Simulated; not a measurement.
# RbH: the effect of functional

RbH:

```
CELL_PARAMETERS angstrom
0.00000 3.01850 3.01850
3.01850 0.00000 3.01850
3.01850 3.01850 0.00000
ATOMIC_POSITIONS crystal
Rb 0.00000 0.00000 0.00000
H 0.50000 0.50000 0.50000
```

Alike in all runs:

| Property | Result |
| --- | --- |
| Program | unnamed code |
| Task | band structure |
| Potentials or basis | all-electron LAPW, scalar-relativistic |
| Basis error allowed | 0.001 eV/atom |
| k mesh | 8 × 8 × 8 |
| Occupations | fermi-dirac, width 0.05 eV |
| Spin | no spin polarisation |

Task: One run gave: gap on the mesh 2.53 eV; pressure -1.5 GPa. Which functional did it use?
A. PBE
B. PBEsol
C. r2SCAN
D. LDA

Result: D.

```csv
functional,cutoff,gap on the mesh (eV),pressure (GPa)
PBE,109 eV (chosen from the basis error),2.92,0.1
LDA,108 eV (chosen from the basis error),2.53,-1.5
PBEsol,108 eV (chosen from the basis error),2.73,-0.6
r2SCAN,109 eV (chosen from the basis error),3.33,-0.2
```

Wall-clock times with 2 atoms in the input: LDA band structure, 3.3 s; PBEsol band structure, 3.4 s; PBE band structure, 3.7 s; r2SCAN band structure, 4.7 s. They ran on one thread of Arm Neoverse V1. This isn't a like-for-like benchmark. The hosts were shared, and the program was a development build.
